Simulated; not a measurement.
**La10Sc10Si10F: frames of a relaxation, F_i, charge +0, atoms relaxed at the host's cell**

All numbers are calculated (r2SCAN, no spin polarisation, no spin-orbit coupling; PAW set soft_2, 500 eV, k-mesh 3×3×3), not measured.

Positions in Å and forces in eV/Å; free energies count from the last frame.

```
31
Lattice="-4.355 8.709 0.000 -8.709 -4.355 0.000 6.532 -2.177 8.073" Properties=species:S:1:pos:R:3:forces:R:3 pbc="T T T" step=1 dE=0.950eV
La   -0.021    0.027    5.207   -0.429   -0.066    0.382
La   -4.282   -4.387    5.231    0.107    0.158    0.179
La   -4.355    4.355    5.220    0.081    0.093    0.013
La    0.000    4.355    5.220   -0.049    0.013   -0.063
La   -4.355    0.000    5.220   -0.022   -0.039    0.006
La   -6.532    2.177    2.853   -0.001   -0.009   -0.020
La   -2.177    2.177    2.853    0.027   -0.029   -0.023
La   -6.532   -2.177    2.853   -0.011   -0.186    0.078
La   -2.177   -2.177    2.853    0.002   -0.017    0.125
La   -2.202    6.587    2.868    0.134   -0.835   -0.584
Sc   -4.355    6.532    0.000   -0.018   -0.047   -0.069
Sc   -8.709    2.177    0.000   -0.007    0.021    0.058
Sc   -4.355    2.177    0.000    0.016    0.020    0.112
Sc   -8.709   -2.177    0.000    0.028    0.007    0.115
Sc   -4.355   -2.177    0.000    0.020   -0.075    0.122
Sc   -2.177    0.000    0.000   -0.143   -0.003   -0.124
Sc  -10.886    4.355    0.000    0.014   -0.019    0.013
Sc   -6.532    4.355    0.000    0.014   -0.022    0.008
Sc   -2.177    4.355    0.000   -0.054    0.008   -0.062
Sc   -6.532    0.000    0.000    0.182    0.042   -0.229
Si   -8.709    0.000    1.897    0.020   -0.016    0.014
Si   -4.355    0.000    1.897   -0.016   -0.033    0.049
Si    0.000    0.000    1.897   -0.279    0.106   -0.254
Si   -8.709    4.355    1.897    0.266    0.048   -0.239
Si   -4.355    4.355    1.897   -0.021    0.000    0.011
Si   -2.177   -2.177    6.176    0.032    0.051    0.025
Si    2.194   -2.185    6.197   -0.074   -1.330    1.170
Si   -6.532    2.177    6.176    0.084   -0.043    0.030
Si   -2.177    2.177    6.176   -0.060    0.052    0.008
Si    2.177    2.177    6.176    0.048    0.458    0.352
F     2.183   -0.463    4.453    0.110    1.694   -1.202
```

```
31
Lattice="-4.355 8.709 0.000 -8.709 -4.355 0.000 6.532 -2.177 8.073" Properties=species:S:1:pos:R:3:forces:R:3 pbc="T T T" step=2 dE=0.364eV
La   -0.058    0.019    5.256    0.326   -0.147   -0.064
La   -4.282   -4.354    5.251   -0.350   -0.102   -0.036
La   -4.346    4.363    5.222    0.024   -0.025   -0.005
La   -0.006    4.353    5.211   -0.003   -0.026   -0.058
La   -4.355   -0.003    5.222   -0.020   -0.007    0.025
La   -6.530    2.175    2.853    0.002   -0.002   -0.010
La   -2.176    2.174    2.851    0.037   -0.046    0.005
La   -6.534   -2.201    2.863   -0.020   -0.322    0.163
La   -2.175   -2.179    2.873   -0.013    0.009    0.051
La   -2.177    6.515    2.803    0.004    0.052    0.286
Sc   -4.360    6.533   -0.002   -0.028    0.068    0.027
Sc   -8.709    2.179    0.007    0.040    0.039    0.070
Sc   -4.352    2.177    0.014    0.003    0.031    0.068
Sc   -8.704   -2.174    0.011   -0.002   -0.067    0.085
Sc   -4.351   -2.200    0.029   -0.011   -0.071    0.125
Sc   -2.196   -0.004   -0.014    0.009   -0.002   -0.007
Sc  -10.885    4.350    0.005   -0.037   -0.013   -0.029
Sc   -6.528    4.352    0.000    0.044   -0.023   -0.002
Sc   -2.180    4.357   -0.002   -0.058   -0.014   -0.065
Sc   -6.513    0.003   -0.020    0.065   -0.051   -0.004
Si   -8.699   -0.006    1.895    0.031   -0.026    0.001
Si   -4.358   -0.008    1.906   -0.011   -0.005    0.096
Si   -0.041    0.011    1.863   -0.138    0.010   -0.093
Si   -8.671    4.357    1.870    0.159   -0.046   -0.082
Si   -4.358    4.354    1.899   -0.008   -0.025    0.036
Si   -2.173   -2.170    6.184    0.007    0.004    0.016
Si    2.183   -2.294    6.279   -0.040   -0.271    0.156
Si   -6.521    2.174    6.181    0.005    0.015   -0.039
Si   -2.187    2.185    6.180   -0.013   -0.001   -0.028
Si    2.181    2.241    6.224    0.005    0.098    0.066
F     2.182   -0.332    4.310   -0.005    0.961   -0.751
```

```
31
Lattice="-4.355 8.709 0.000 -8.709 -4.355 0.000 6.532 -2.177 8.073" Properties=species:S:1:pos:R:3:forces:R:3 pbc="T T T" step=6 dE=0.000eV
La    0.030   -0.023    5.261    0.005   -0.002    0.002
La   -4.382   -4.359    5.261   -0.004    0.001    0.002
La   -4.352    4.353    5.233    0.000    0.001    0.001
La    0.001    4.341    5.191    0.001   -0.001    0.006
La   -4.353   -0.025    5.234   -0.001   -0.002    0.001
La   -6.542    2.164    2.869   -0.002    0.002   -0.002
La   -2.164    2.163    2.869    0.001    0.000   -0.003
La   -6.540   -2.219    2.842   -0.001   -0.005   -0.003
La   -2.174   -2.191    2.911   -0.003   -0.001   -0.004
La   -2.167    6.547    2.841    0.001    0.004   -0.002
Sc   -4.367    6.558    0.031   -0.004   -0.001    0.003
Sc   -8.680    2.180    0.017   -0.001    0.003    0.000
Sc   -4.353    2.164    0.065   -0.001   -0.001   -0.004
Sc   -8.735   -2.208    0.016    0.000   -0.001    0.001
Sc   -4.339   -2.230    0.033    0.004    0.002    0.001
Sc   -2.215   -0.028   -0.003    0.003   -0.002   -0.001
Sc  -10.885    4.341   -0.035    0.001   -0.001    0.003
Sc   -6.491    4.355   -0.003    0.001    0.004   -0.001
Sc   -2.193    4.369    0.012   -0.001   -0.001    0.000
Sc   -6.513   -0.041    0.013    0.003    0.000    0.001
Si   -8.707   -0.014    1.899   -0.001    0.000    0.000
Si   -4.356   -0.024    1.932   -0.001    0.001   -0.001
Si   -0.101   -0.003    1.847    0.006   -0.001   -0.002
Si   -8.605    4.331    1.848   -0.004   -0.001    0.000
Si   -4.350    4.351    1.931    0.000    0.000    0.000
Si   -2.176   -2.191    6.203   -0.001    0.000    0.000
Si    2.169   -2.294    6.255    0.000    0.006    0.001
Si   -6.540    2.167    6.171   -0.001    0.000   -0.001
Si   -2.166    2.161    6.172    0.000   -0.002   -0.002
Si    2.189    2.267    6.255   -0.001   -0.006    0.002
F     2.179   -0.014    4.051    0.000    0.002    0.000
```

Wall-clock times: r2SCAN single point (30 atoms), 9.1 s; r2SCAN cell relaxation (6 atoms), 23 s; r2SCAN relaxation (31 atoms), 3.2 min. They ran on 8 threads of AMD EPYC 9R45 (Zen 5). Launch command: `dft run input.yaml --threads 8 --pin off --max-ram 14336MiB --backend cpu --events-out ev --progress --plain --runs-dir out`. The times give a sense of scale, and aren't a controlled comparison. The machines were shared, so the times are rough. The program was a development build.
